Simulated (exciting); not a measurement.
# NbRu (C2/m) in exciting: reference runs

Reference runs on NbRu: the cell as given and a disturbed copy, then over a range of volumes.

All numbers are computed with exciting sodium; they aren't measurements. Logs are shortened: lines on timing, memory, paths and dates and some standing lists are left out, and cuts for length are marked.

**1. The crystal as given**

The structure is monoclinic, space group C2/m (No. 12). Conventional cell: a = 4.658 Å, b = 3.274 Å, c = 4.237 Å, α = 90.00°, β = 90.20°, γ = 90.00°. Around Ru (site symmetry 2/m) lie 4 Nb at 2.68 Å and 4 Ru at 2.85 Å. Around Nb (site symmetry 2/m) lie 4 Ru at 2.68 Å and 4 Nb at 2.85 Å.

The cell comes from a database or a generator and needn't be the stable form of this composition.

**2. Single point, PBEsol**

Input file input.xml:

```xml
<input>
  <title>NbRu</title>
  <structure speciespath="./" tshift="false">
    <crystal scale="1">
      <basevect>4.401046008814 -3.093717881778 0.000000000000</basevect>
      <basevect>4.401046008814 3.093717881778 0.000000000000</basevect>
      <basevect>-0.027375648084 0.000000000000 8.006934034763</basevect>
    </crystal>
    <species speciesfile="Ru.xml" rmt="2.3">
      <atom coord="0.500000000000 0.500000000000 0.500000000000"/>
    </species>
    <species speciesfile="Nb.xml" rmt="2.3">
      <atom coord="0.000000000000 0.000000000000 0.000000000000"/>
    </species>
  </structure>
  <groundstate do="fromscratch" ngridk="10 10 6" rgkmax="9" gmaxvr="14" lmaxapw="10" lmaxmat="10" lmaxvr="8" xctype="GGA_PBE_SOL" stype="Fermi Dirac" swidth="0.00183747" nempty="18" ValenceRelativity="iora*" epsengy="1e-05" epspot="1e-05" maxscl="60" tforce="true" outputlevel="normal"/>
  <properties>
    <chargedensityplot>
      <plot3d>
        <box grid="15 15 22">
          <origin coord="0 0 0"/>
          <point coord="1 0 0"/>
          <point coord="0 1 0"/>
          <point coord="0 0 1"/>
        </box>
      </plot3d>
    </chargedensityplot>
    <elfplot>
      <plot3d>
        <box grid="15 15 22">
          <origin coord="0 0 0"/>
          <point coord="1 0 0"/>
          <point coord="0 1 0"/>
          <point coord="0 0 1"/>
        </box>
      </plot3d>
    </elfplot>
    <exccplot>
      <plot3d>
        <box grid="15 15 22">
          <origin coord="0 0 0"/>
          <point coord="1 0 0"/>
          <point coord="0 1 0"/>
          <point coord="0 0 1"/>
        </box>
      </plot3d>
    </exccplot>
  </properties>
</input>
```

Potentials or basis: all-electron LAPW+lo, shipped species files, valence relativity iora*.

On the command line:

```
> OMP_NUM_THREADS=1 exciting_smp
```

INFO.OUT:

```text
================================================================================
EXCITING SODIUM started
All units are atomic (Hartree, Bohr, etc.)
================================================================================

********************************************************************************
* Ground-state run starting from atomic densities                              *
********************************************************************************

++++++++++++++++++++++++++++++++++++++++++++++++++++++++++++++++++++++++++++++++
+ Starting initialization                                                      +
++++++++++++++++++++++++++++++++++++++++++++++++++++++++++++++++++++++++++++++++

 Lattice vectors (cartesian) :
      4.4010460088     -3.0937178818      0.0000000000
      4.4010460088      3.0937178818      0.0000000000
     -0.0273756481      0.0000000000      8.0069340348

 Reciprocal lattice vectors (cartesian) :
      0.7138286324     -1.0154748344      0.0024405748
      0.7138286324      1.0154748344      0.0024405748
     -0.0000000000      0.0000000000      0.7847180057

 Unit cell volume                           :     218.0383377904
 Brillouin zone volume                      :       1.1376449479

 Species :    1 (Ru)
     parameters loaded from                 :    Ru.xml
     name                                   :    ruthenium
     nuclear charge                         :     -44.00000000
     electronic charge                      :      44.00000000
     atomic mass                            :  184239.33920000
     muffin-tin radius                      :       2.30000000
     # of radial points in muffin-tin       :     400

     atomic positions (lattice) :
       1 :   0.50000000  0.50000000  0.50000000

 Species :    2 (Nb)
     parameters loaded from                 :    Nb.xml
     name                                   :    niobium
     nuclear charge                         :     -41.00000000
     electronic charge                      :      41.00000000
     atomic mass                            :  169357.97030000
     muffin-tin radius                      :       2.30000000
     # of radial points in muffin-tin       :     400

     atomic positions (lattice) :
       1 :   0.00000000  0.00000000  0.00000000

 Total number of atoms per unit cell        :       2

 Spin treatment                             :    spin-unpolarised

 Number of Bravais lattice symmetries       :       4
 Number of crystal symmetries               :       4

 k-point grid                               :      10   10    6
 Total number of k-points                   :     172
 k-point set is reduced with crystal symmetries

 R^MT_min * |G+k|_max (rgkmax)              :       9.00000000
 Species with R^MT_min                      :       1 (Ru)
 Maximum |G+k| for APW functions            :       3.91304348
 Maximum |G| for potential and density      :      14.00000000

 G-vector grid sizes                        :      24    24    36
 Total number of G-vectors                  :   10063

 Maximum angular momentum used for
     APW functions                          :      10
     computing H and O matrix elements      :      10
     potential and density                  :       8
     inner part of muffin-tin               :       2

 Total nuclear charge                       :     -85.00000000
 Total electronic charge                    :      85.00000000
 Total core charge                          :      56.00000000
 Total valence charge                       :      29.00000000

 Number of empty states                     :      18
 Total number of valence states             :      33

 Maximum Hamiltonian size                   :     260
 Maximum number of plane-waves              :     234
 Total number of local-orbitals             :      26

 Exchange-correlation type                  :      22
     PBEsol, Phys. Rev. Lett. 100, 136406 (2008)
     Generalised gradient approximation (GGA)

 Smearing scheme                            :    Fermi-Dirac
 Smearing width                             :       0.00183747

 Using multisecant Broyden potential mixing

++++++++++++++++++++++++++++++++++++++++++++++++++++++++++++++++++++++++++++++++
+ Ending initialization                                                        +
++++++++++++++++++++++++++++++++++++++++++++++++++++++++++++++++++++++++++++++++

********************************************************************************
* Groundstate module started                                                   *
********************************************************************************
 Output level for this task is set to normal

++++++++++++++++++++++++++++++++++++++++++++++++++++++++++++++++++++++++++++++++
+ Self-consistent loop started                                                 +
++++++++++++++++++++++++++++++++++++++++++++++++++++++++++++++++++++++++++++++++
 Density and potential initialised from atomic data

++++++++++++++++++++++++++++++++++++++++++++++++++++++++++++++++++++++++++++++++
+ SCF iteration number :    1                                                  +
++++++++++++++++++++++++++++++++++++++++++++++++++++++++++++++++++++++++++++++++
 Total energy                               :     -8329.64473919
 _______________________________________________________________
 Fermi energy                               :         0.49484259
 Kinetic energy                             :      8674.66419761
 Coulomb energy                             :    -16756.32846183
 Exchange energy                            :      -242.92981241
 Correlation energy                         :        -5.05066257

 DOS at Fermi energy (states/Ha/cell)       :        56.70796776

 Electron charges :
     core                                   :        56.00000000
     core leakage                           :         0.00001015
     valence                                :        29.00000000
     interstitial                           :         5.03583914
     charge in muffin-tin spheres :
                  atom     1    Ru          :        41.69085184
                  atom     2    Nb          :        38.27330902
     total charge in muffin-tins            :        79.96416086
     total charge                           :        85.00000000
[... 478 lines left out ...]
 Electron charges :
     core                                   :        56.00000000
     core leakage                           :         0.00000955
     valence                                :        29.00000000
     interstitial                           :         4.60497503
     charge in muffin-tin spheres :
                  atom     1    Ru          :        41.99541277
                  atom     2    Nb          :        38.39961220
     total charge in muffin-tins            :        80.39502497
     total charge                           :        85.00000000

 RMS change in effective potential (target) :  0.633287E-08  ( 0.100000E-04)
 Absolute change in total energy   (target) :  0.266387E-05  ( 0.100000E-04)
 Charge distance                   (target) :  0.331966E-08  ( 0.100000E-04)
 Abs. change in max-nonIBS-force   (target) :   0.00000      ( 0.500000E-04)

++++++++++++++++++++++++++++++++++++++++++++++++++++++++++++++++++++++++++++++++
| Convergency criteria checked for the last 2 iterations                       +
| Convergence targets achieved. Performing final SCF iteration                 +
++++++++++++++++++++++++++++++++++++++++++++++++++++++++++++++++++++++++++++++++
 Total energy                               :     -8347.96159003
 _______________________________________________________________
 Fermi energy                               :         0.46544251
 Kinetic energy                             :      8663.57080482
 Coulomb energy                             :    -16763.06414659
 Exchange energy                            :      -243.41685880
 Correlation energy                         :        -5.05138946

 DOS at Fermi energy (states/Ha/cell)       :        60.75096069

 Electron charges :
     core                                   :        56.00000000
     core leakage                           :         0.00000955
     valence                                :        29.00000000
     interstitial                           :         4.60497503
     charge in muffin-tin spheres :
                  atom     1    Ru          :        41.99541277
                  atom     2    Nb          :        38.39961219
     total charge in muffin-tins            :        80.39502497
     total charge                           :        85.00000000

++++++++++++++++++++++++++++++++++++++++++++++++++++++++++++++++++++++++++++++++
+ Self-consistent loop stopped                                                 +
++++++++++++++++++++++++++++++++++++++++++++++++++++++++++++++++++++++++++++++++
 STATE.OUT is written

--------------------------------------------------------------------------------
- Writing atomic positions and forces                                          -
--------------------------------------------------------------------------------

 Atomic positions (lattice) :
 atom     1  Ru  :     0.50000000    0.50000000    0.50000000
 atom     2  Nb  :     0.00000000    0.00000000    0.00000000

 Total atomic forces including IBS (cartesian) :
 atom     1  Ru  :     0.00000000    0.00000000    0.00000000
 atom     2  Nb  :     0.00000000    0.00000000    0.00000000

 Atomic force components including IBS (cartesian) :
 atom     1  Ru  :     0.00000000    0.00000000    0.00000000   HF force
                 :     0.00000000    0.00000000    0.00000000   core correction
                 :     0.00000000    0.00000000    0.00000000   IBS correction
 atom     2  Nb  :     0.00000000    0.00000000    0.00000000   HF force
                 :     0.00000000    0.00000000    0.00000000   core correction
                 :     0.00000000    0.00000000    0.00000000   IBS correction

********************************************************************************
* Groundstate module stopped                                                   *
********************************************************************************

--------------------------------------------------------------------------------
- CAUTION! Warnings have been written in file WARNING.OUT !                    -
--------------------------------------------------------------------------------
================================================================================
| EXCITING SODIUM stopped                                                      =
================================================================================
```

Wall time 6.2 min (1 thread of Arm Neoverse V1, shared host); peak memory 0.13 GiB.

What came out:

* Free energy: -227159.6259 eV
* Band gap on the k mesh: none (metal or under the smearing width)
* All electrons inside the program's atomic spheres: Ru 42.00; Nb 38.40 (radii Ru 2.3, Nb 2.3 bohr)

Levels at points of the mesh, in eV from the Fermi level:
| k point | band 12 | band 13 | band 14 | band 15 | band 16 | band 17 | band 18 | band 19 |
| --- | --- | --- | --- | --- | --- | --- | --- | --- |
| (0.00, 0.00, 0.00) | -2.47 | -1.60 | -0.60 | -0.21 | 0.72 | 2.57 | 2.81 | 3.02 |
| (0.50, 0.00, 0.00) | -2.33 | -2.06 | -1.50 | -0.65 | 0.15 | 2.26 | 3.45 | 3.78 |
| (0.50, 0.50, 0.00) | -3.89 | 1.00 | 1.22 | 1.60 | 2.54 | 3.57 | 4.41 | 5.46 |
| (0.00, 0.00, 0.50) | -1.84 | -1.47 | -0.90 | -0.67 | -0.36 | -0.21 | 1.89 | 2.02 |
| (0.50, 0.00, 0.50) | -3.04 | -0.15 | 0.56 | 1.14 | 1.86 | 2.22 | 3.05 | 3.36 |
| (0.50, 0.50, 0.50) | -2.91 | -1.93 | -1.06 | -0.04 | 1.27 | 1.56 | 5.37 | 7.29 |

Caveat: the log's total energy holds no entropy term; the free energy is that total less TS from the occupations.

[end of part 1 of 2]
